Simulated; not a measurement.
Computed with DFT, PBE, PAW with the program's default frozen-core files, scalar-relativistic.

Fixed geometries (conventional cell, sites, source; prototypes and MP cells may be hypothetical) and settings:

TiSi2: Fddd, a = 4.77 Å, b = 8.24 Å, c = 8.52 Å, α = 90.00°, β = 90.00°, γ = 90.00°; Ti 8b (0.750 0.250 0.250), Si 16f (0.750 0.583 0.250); COD 1010453, reported, may be off; 8×8×8 k mesh, smearing 0.08 eV, no spin
Ti: P6_3/mmc, a = 2.95 Å, b = 2.95 Å, c = 4.69 Å, α = 90.00°, β = 90.00°, γ = 120.00°; Ti 2c (0.333 0.667 0.250); COD 9008517, reported; 13×13×7 k mesh, smearing 0.08 eV, no spin
SrTiO3: Pm-3m, a = 3.90 Å, b = 3.90 Å, c = 3.90 Å, α = 90.00°, β = 90.00°, γ = 90.00°; Sr 1a (0.000 0.000 0.000), Ti 1b (0.500 0.500 0.500), O 3c (0.000 0.500 0.500); COD 7212245, reported; 7×7×7 k mesh, smearing 0.05 eV, no spin
TiH2: I4/mmm, a = 3.19 Å, b = 3.19 Å, c = 4.27 Å, α = 90.00°, β = 90.00°, γ = 90.00°; Ti 2a (0.000 0.000 0.000), H 4d (0.000 0.500 0.250); COD 2310984, reported; 14×14×16 k mesh, smearing 0.03 eV, no spin
BaTiO3: Pm-3m, a = 4.01 Å, b = 4.01 Å, c = 4.01 Å, α = 90.00°, β = 90.00°, γ = 90.00°; Ba 1b (0.500 0.500 0.500), Ti 1a (0.000 0.000 0.000), O 3d (0.500 0.000 0.000); COD 1507757, reported; 9×9×9 k mesh, smearing 0.05 eV, no spin

Semilocal functionals give too small gaps and can close them; gaps under 0.4 eV may also close off the mesh.

Spin–orbit coupling is left out, though it moves levels of the heavy atoms by tenths of an eV or more.

The table gives the Bader charge on Ti.

```json
{"compound": "TiSi2 (Fddd)", "charge": "?", "gap": "none"}
{"compound": "Ti (P6_3/mmc)", "charge": "0.00 e", "gap": "none"}
{"compound": "SrTiO3 (Pm-3m)", "charge": "+2.24 e", "gap": "1.89 eV"}
{"compound": "TiH2 (I4/mmm)", "charge": "?", "gap": "none"}
{"compound": "BaTiO3 (Pm-3m)", "charge": "+2.22 e", "gap": "1.80 eV"}
```

Task: Give the missing entry: row "TiSi2 (Fddd)", column "charge".

Result: +1.14 e.

Task: Fill in "charge" for the row "TiH2 (I4/mmm)".

Result: +1.40 e.

Timing: 5 timed runs behind this (inputs of 2 to 6 atoms) took 11 to 41 s of wall time each (median 25 s), on 1 to 2 threads of Arm Neoverse V1 (where recorded). Some hosts were shared, so the times are rough. The program was a development build.
